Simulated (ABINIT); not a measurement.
Crystal: Ca3PbO.

```
Pb Ca O
1.0
     4.84700    0.00000    0.00000
     0.00000    4.84700    0.00000
     0.00000    0.00000    4.84700
Pb Ca O
1 3 1
Cartesian
  0.0000 0.0000 0.0000
  2.4235 2.4235 0.0000
  2.4235 0.0000 2.4235
  0.0000 2.4235 2.4235
  2.4235 2.4235 2.4235
```

```yaml
Program: ABINIT 10.8.3 (patched build)
Task: single point
Functional: PBE
Potentials_or_basis: JTH PAW PBE v2.0
Cutoff: 626 eV
k_mesh: 6 × 6 × 6
Occupations: fermi-dirac, width 0.05 eV
Spin: no spin polarisation
```

On this cell: pressure 0.8 GPa; largest force zero by symmetry; band gap on the k mesh none (metal or under the smearing width).

The same run follows on a disturbed copy (atoms moved at random, drawn with an rms of 0.05 Å):

```
Pb Ca O
1.0
     4.84700    0.00000    0.00000
     0.00000    4.84700    0.00000
     0.00000    0.00000    4.84700
Pb Ca O
1 3 1
Direct
  0.00236 0.99172 0.99459
  0.50874 0.49845 0.99527
  0.49436 0.99755 0.49346
  0.00271 0.50373 0.50704
  0.49061 0.49670 0.49912
```

Task: What does the disturbed cell give?

Result: The energy (extrapolated to zero smearing) moves by +4.0 meV/atom; pressure 0.9 GPa; largest force 0.255 eV/Å; band gap on the k mesh none (metal or under the smearing width).

Forces in eV/Å, atoms in the order of the input:
```
Pb  -0.057  0.114  0.070
Ca  -0.159 -0.061  0.125
Ca   0.070  0.063  0.022
Ca  -0.078 -0.147 -0.194
O    0.224  0.031 -0.024
```

Stress tensor (GPa, compression positive):
```
 0.91  0.03 -0.02
 0.03  0.83  0.05
-0.02  0.05  0.84
```

Of two timed runs behind this (PBE single point; inputs of 5 atoms), the shorter took 1.9 min of wall time and the longer 13 min, on one thread of Arm Neoverse V1. Launch command: `abinit run.abi > log 2>&1`. The hosts were shared with other jobs.
